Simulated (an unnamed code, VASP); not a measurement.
This is a calculation of Bi for the unnamed code.

input.yaml

```yaml
crystal:
  lattice:
    - [-1.9814305318, 1.9814305318, 1.9814305318]
    - [1.9814305318, -1.9814305318, 1.9814305318]
    - [1.9814305318, 1.9814305318, -1.9814305318]
  atoms:
    - { symbol: Bi, position: [0.0, 0.0, 0.0] }
kpoints:
  mp_grid: { grid: [9, 9, 9] }
scf:
  occupations: { method: fermi_dirac, width: 0.05 }
hamiltonian:
  xc: revpbe
  dispersion: d4
  pseudopotentials: { kind: all_electron, lapw: { basis_error: 0.001 } }
output:
  forces: true
  stress: true
relax:
  f_tol: 0.02
  max_steps: 60
  cell: {}
```

Potentials or basis: all-electron LAPW, scalar-relativistic.

The run is started by

```sh
$ dft run input.yaml --threads 1 --pin off --max-ram 3072MiB --backend cpu --events-out ev --progress --plain --runs-dir out
```

Set up the same calculation for VASP 6.6.1. Potentials there: VASP PAW PBE potentials, release 64 (Bi_d).

As run (the cutoff follows the program's own potentials):

INCAR

```
ALGO = Normal
EDIFF = 1E-6
EDIFFG = -0.02
ENCUT = 600
GGA = RE
IBRION = 2
ISIF = 3
ISMEAR = -1
IVDW = 13
LASPH = T
LCHARG = F
LREAL = F
LWAVE = F
NELM = 80
NSW = 80
PREC = Accurate
SIGMA = 0.05
```

Contents of KPOINTS:

```
k-points
0
Gamma
  9 9 9
```

File POSCAR:

```
Bi
1.0
   -1.9814305318      1.9814305318      1.9814305318
    1.9814305318     -1.9814305318      1.9814305318
    1.9814305318      1.9814305318     -1.9814305318
Bi
1
Direct
    0.0000000000      0.0000000000      0.0000000000
```

Potentials or basis: VASP PAW PBE potentials, release 64 (Bi_d).

Launch:

```console
$ cat potpaw_PBE.64/Bi_d/POTCAR > POTCAR
$ mpirun -np 1 vasp_std > vasp.out
```

Both were run:

|  | VASP | unnamed code | unnamed code less VASP |
| --- | --- | --- | --- |
| relaxed volume (Å³/atom) | 30.03 | 30.06 | +0.023 |
| relaxed cell length with the largest relative difference (Å) | 3.392 | 3.393 | +0.0009 |
| energy change over the relaxation (meV/atom) | -7 | -7 | +0.1 |

The unnamed code ran all-electron here, so the differences hold the error of VASP's frozen core and of both bases.

Caveats: the PAW data sets were made with another functional, which shifts forces and pressure a little (VASP); pairwise dispersion overbinds metals, which lowers pressure and volume (VASP).

How long it took:

|  | unnamed code | VASP |
| --- | --- | --- |
| wall time | 10 s | not given |
| run on | 1 thread | 1 core |
| processor | Arm Neoverse V1 | Intel Xeon 6975P-C (Granite Rapids) |
| launch command | `dft run input.yaml --threads 1 --pin off --max-ram 3072MiB --backend cpu --events-out ev --progress --plain --runs-dir out` | `mpirun -np 1 vasp_std > vasp.out` |

Each time is that of a single run on a host shared with other jobs, which can slow it. The unnamed code's time covers its whole relaxation, of 4 steps. The unnamed code was a development build.
